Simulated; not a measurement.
**As2O3 with Si replacing As — gradients around a point defect**

Defect: Si replacing As, cell charge +1, 20 atoms; a cell of As2O3 (space group Fd-3m) built from an entry of the Crystallography Open Database (COD), with the ions relaxed around the defect (PBE).

Space group R3m:H (No. 160); a = 7.8301, c = 19.1797 Å, γ = 120.00°.

| site | Wyckoff | site symmetry | x | y | z |
| --- | --- | --- | --- | --- | --- |
| Si | 3a | 3m | 0.0000 | 0.0000 | 0.5720 |
| As2 | 9b | .m | 0.2793 | 0.1397 | 0.2880 |
| As3 | 9b | .m | 0.1413 | 0.8587 | 0.4607 |
| As6 | 3a | 3m | 0.0000 | 0.0000 | 0.1489 |
| O9 | 9b | .m | 0.7616 | 0.8808 | 0.3137 |
| O10 | 9b | .m | 0.1167 | 0.2334 | 0.5602 |
| O11 | 9b | .m | 0.2379 | 0.1189 | 0.1940 |
| O12 | 9b | .m | 0.8811 | 0.7621 | 0.4431 |

One atom of each set is listed; the run and its k-mesh use a cell of 20 atoms with edges of 7.83, 7.83, 7.83 Å.

All values are calculated (DFT, PBE, plane waves and PAW, scalar-relativistic, 420 eV cutoff, Γ-centred 3×3×3 k-points, Fermi–Dirac smearing 0.01 eV, cell charge +1), not measured.

C_Q = eQV_zz/h, which is 24.18 MHz for Q = 1 b and V_zz = 10²¹ V/m²; η = (V_xx − V_yy)/V_zz.

Moments used: Q(17O) = -25.58 mb; Q(75As) = 311.0 mb. A dash for C_Q marks nuclei without such a moment.

The last gradient column comes from a run on the pure host: its own cell of 20 atoms at the same lattice, PBE, 4×4×4 k-points, ions relaxed with PBE. Small differences can come from the two k-meshes.

(1) List the sites by distance from the defect with their parameters.

## Answers

(1) The run is not spin-polarised.

```json
{"site": "Si", "atoms alike": "1", "distance (Å)": "0.00", "to the next image (Å)": "7.83", "V_zz (10²¹ V/m²)": "12.80", "η": "0.00", "C_Q (MHz)": "–", "V_zz (η) in the pure host": "As -25.8 (0.00)"}
{"site": "O10", "atoms alike": "3", "distance (Å)": "1.60", "to the next image (Å)": "6.51", "V_zz (10²¹ V/m²)": "-11.09", "η": "0.96", "C_Q (MHz)": "6.86", "V_zz (η) in the pure host": "11.64 (0.82)"}
{"site": "As3", "atoms alike": "3", "distance (Å)": "2.87", "to the next image (Å)": "4.99", "V_zz (10²¹ V/m²)": "-26.4", "η": "0.38", "C_Q (MHz)": "-198", "V_zz (η) in the pure host": "-25.8 (0.00)"}
{"site": "O12", "atoms alike": "3", "distance (Å)": "2.95", "to the next image (Å)": "5.58", "V_zz (10²¹ V/m²)": "12.32", "η": "0.66", "C_Q (MHz)": "-7.62", "V_zz (η) in the pure host": "11.64 (0.82)"}
{"site": "O9", "atoms alike": "3", "distance (Å)": "3.24", "to the next image (Å)": "5.21", "V_zz (10²¹ V/m²)": "10.97", "η": "0.91", "C_Q (MHz)": "-6.79", "V_zz (η) in the pure host": "11.64 (0.82)"}
{"site": "As2", "atoms alike": "3", "distance (Å)": "4.04", "to the next image (Å)": "4.04", "V_zz (10²¹ V/m²)": "-24.9", "η": "0.04", "C_Q (MHz)": "-187", "V_zz (η) in the pure host": "-25.8 (0.00)"}
{"site": "O11", "atoms alike": "3", "distance (Å)": "4.06", "to the next image (Å)": "4.06", "V_zz (10²¹ V/m²)": "11.31", "η": "0.86", "C_Q (MHz)": "-7.00", "V_zz (η) in the pure host": "11.64 (0.82)"}
{"site": "As6", "atoms alike": "1", "distance (Å)": "4.84", "to the next image (Å)": "4.84", "V_zz (10²¹ V/m²)": "-25.1", "η": "0.00", "C_Q (MHz)": "-189", "V_zz (η) in the pure host": "-25.8 (0.00)"}
```

Against the pure host, among the host's own atoms, the gradient tensor moves most on As3 at 2.87 Å, by 8.75 along its most changed direction (V_zz from -25.8 to -26.4); on As6, the farthest listed (4.84 Å), it moves by 0.67. On O10 the largest value lies along another axis than in the host, so the two V_zz can't be compared directly.

The impurity has 3 O at 1.60 Å. It stands 0.6 Å off the host's site.

The defect repeats with the cell of 20 atoms, so it feels its images. As2, O11 and As6 lie about as near to a second image as to the first, so V_zz and η there (zeros too) aren't those beside a lone defect. The relaxation keeps the site symmetry 3m of the start, so the impurity can move only along its axis; a start off the site could end lower. A uniform background compensates the cell's charge. Where η is near 1 the sign of V_zz means little.

Of two timed runs behind this (inputs of 20 atoms), the shorter needed 51 s of wall time and the longer 2.4 min, on 1 to 4 threads of Arm Neoverse N1 or Arm Neoverse V2. Launch command of the longer: `dft run input.yaml --threads 1 --pin off --max-ram 2560MiB --backend cpu --events-out ev --progress --plain --runs-dir out`. The machines were shared with other jobs. The program was a development build.
